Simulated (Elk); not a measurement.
An Elk run on SnSb with settings drawn from a wide range, so not all are converged; totals and levels move with the basis, and no second program has checked them. All numbers below come from DFT, PBE, all-electron APW+lo, Dirac cores, scalar-relativistic bands in Elk 11.2.3 with local patches. Elk's input is in atomic units.

Command: `OMP_NUM_THREADS=1 elk` The run took about 39 s on 1 thread of a shared machine.

```
tasks
  0
  110
  115
  10
  33
  43
  53

xctype
  20

rgkmax
  8

gmaxvr
  10

lmaxapw
  10

lmaxo
  8

lmaxi
  4

nrmtscf
  2

nempty
  8

epspot
  1e-05

epsengy
  1e-05

maxscl
  60

swidth
  0.008

stype
  1

lradstp
  4

mixtype
  1

hmaxvr
  4

tforce
  .true.

sppath
  './'

avec
  0.00000000000 5.76123081969 5.76123081969
  5.76123081969 0.00000000000 5.76123081969
  5.76123081969 5.76123081969 0.00000000000

atoms
  2
  'Sn.in'
  1
  0.500000000000 0.500000000000 0.500000000000   0.000 0.000 0.000
  'Sb.in'
  1
  0.000000000000 0.000000000000 0.000000000000   0.000 0.000 0.000

ngridk
  6 6 6

wplot
  120 100 1
  -0.55 0.3

plot3d
  0 0 0
  1 0 0
  0 1 0
  0 0 1
  22 22 22
```

Muffin-tin radii in the species files: Sn 2.34, Sb 2.34 bohr.

Structure from Materials Project entry mp-10635 (possibly hypothetical), not relaxed further. The listed cell was then made from it by scaling, straining or moving an atom.

No spin–orbit coupling, which matters for the heavy atoms here.

What does the run give?

It converged; total energy -12662.7205 Ha, charge error 0.0034 e; sphere charges Sn1 47.46, Sb2 48.27 e; gap none; Sn1 core levels 1s 28991.3, 2s 4371.7, 2p1/2 4083.1, 2p3/2 3852.5, 3s 840.0, 3p1/2 722.8, 3p3/2 680.7, 3d3/2 473.7, 3d5/2 465.0, 4s 129.3 eV below the Fermi level; 22 SCF iterations.
